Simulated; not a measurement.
Runs of the program on Pa. It takes space group I4/mmm (No. 139, tetragonal). Conventional cell: a = 3.925 Å, b = 3.925 Å, c = 3.238 Å, α = 90.00°, β = 90.00°, γ = 90.00°. Pa (site symmetry 4/mmm) is surrounded by 10 Pa at 3.21 to 3.24 Å.

```csv
task,level,potentials or basis,U,cell,k mesh,cutoff (eV),smearing,hubbard projectors,double counting,points for each segment of the path,other keys,gap on the mesh (eV),pressure (GPa)
computed Hubbard U,r2SCAN+U,built-in PAW,Pa f U = 6 eV,as given,7 × 7 × 7,500,methfessel-paxton 0.1 eV,all-electron-ortho-atomic,fll (the default),-,-,-,(a)
relaxation of cell and atoms,B3LYP,built-in PAW,-,relaxed,7 × 7 × 7,420,fermi-dirac 0.15 eV,-,-,-,-,none,0.0
projected density of states,LDA,built-in PAW earlier set,-,as given,11 × 11 × 11,710,fermi-dirac 0.05 eV,-,-,-,-,none,-8.0
band structure,PBE+D4+U,built-in PAW,Pa f U = 4 eV,as given,11 × 11 × 11,420,cold 0.01 eV,ortho-atomic,fll (the default),14,basis.xc_grid = 3,none,4.8
computed Hubbard U,PBE+D3(BJ)+U,NC,Pa f U = 7 eV,as given,10 × 10 × 10,1120,fermi-dirac 0.15 eV,all-electron-atomic,fll (the default),-,scf.algorithm = density_mixing; kpoints.mp_grid.grid = 10 × 10 × 10,none,-0.9
```

Alike in all rows: no spin polarisation.

Estimate the missing entries.

(a) 3.6.

Caveats: spin-orbit coupling is left out, which moves the levels of the heavy elements; the magnetic or orbital state may not be the lowest (some runs); the PAW data sets come from PBE, with cores solved anew for the run's functional, which leaves a small shift of forces and pressure (some runs); the U is typed as a test and isn't derived for this compound (some runs); the thresholds are loose for stress (some runs); U without spin polarisation on a metal has little footing (some runs).

A k mesh can miss the band edges, and the runs leave out spin-orbit coupling on Pa.

A gap of «none» marks a metal or a gap under the smearing width.

The runs don't all hold the same shells in valence.

Run times: 5 timed runs behind this needed 3 s to 2.5 min of wall time each (median 18 s), on 2 threads of Arm Neoverse V1. Of these: PBE+D4+U band structure, 3 s; B3LYP cell relaxation, 2.5 min. Launch command: `dft run input.yaml --threads 2 --pin off --max-ram 5120MiB --backend cpu --events-out ev --progress --plain --runs-dir out`. Each time covers all that its run computed. The hosts were shared, so the times are rough. The program was a development build.
